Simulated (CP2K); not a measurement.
Crystal: CaGe2.

```
CELL_PARAMETERS angstrom
5.72759 0.00000 0.00000
4.34799 3.72831 0.00000
4.34799 1.60890 3.36329
ATOMIC_POSITIONS crystal
Ge 0.20148 0.20148 0.20148
Ge 0.79852 0.79852 0.79852
Ca 0.00000 0.00000 0.00000
```

The cell comes from a database or a generator and needn't be the stable form of this composition.

Program: CP2K 2026.2. Alike in all runs: task atomic charges; level PBE; no spin polarisation; cell as given; k mesh 8 × 8 × 8; smearing fermi-dirac 0.05 eV.

**Question.** Order these runs on this cell by their pressure, lowest first.
A. potentials or basis GTH_POTENTIALS Ge GTH-PBE-q4, Ca GTH-PBE-q10; SZV-MOLOPT-SR-GTH basis; ADDED_MOS [4]
B. potentials or basis POTENTIAL_UZH Ge GTH-PBE-q4, Ca GTH-PBE-q10; ccGRB-D basis; ADDED_MOS [12]
C. potentials or basis GTH_POTENTIALS Ge GTH-PBE-q4, Ca GTH-PBE-q10; TZVP-MOLOPT-SR-GTH basis; ADDED_MOS [12]

**Answer.** C (1.8 GPa), A (4.9 GPa), B (6.7 GPa).

Caveats: the basis of atomic orbitals isn't converged, which shifts pressures, moduli and gaps; a minimal basis gives rough bond lengths, pressures and levels (some runs).

Time and hardware: 3 timed runs behind this (inputs of 3 atoms) took 16 to 27 s of wall time each, on one thread of Arm Neoverse V2. Launch command: `OMP_NUM_THREADS=1 cp2k.psmp -i cage2_charges.inp -o cage2_charges.out`. The hosts were shared with other jobs, which can slow a run.
